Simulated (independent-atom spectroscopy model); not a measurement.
Microprobe k-ratios of Ge₂Pt

Material: Ge₂Pt, density 10.829 g/cm³ (from a cell in the Crystallography Open Database). Simulated microprobe data: single-scattering Monte Carlo (8000 tracks, Dirac elastic cross sections, Joy-Luo stopping), k-ratios against notional pure-element standards, absorption on the way out, no fluorescence or Coster-Kronig feeding. H to Be give no line.

Beam 20 keV at normal incidence, take-off angle 40°.

| line | mass share (%) | k-ratio | k / mass fraction | escaping fraction | mean depth (nm) |
| --- | --- | --- | --- | --- | --- |
| Ge Lα | 42.7 | 0.328 | 0.77 | 0.42 | 280 |
| Pt Mα | 57.3 | 0.434 | 0.76 | 0.53 | 270 |

Run: 2.7 s of CPU time on 1 thread of Intel(R) Xeon(R) Processor @ 2.60GHz (shared host), peak memory 0.87 GiB. The time includes the standards where they had not yet been cached.
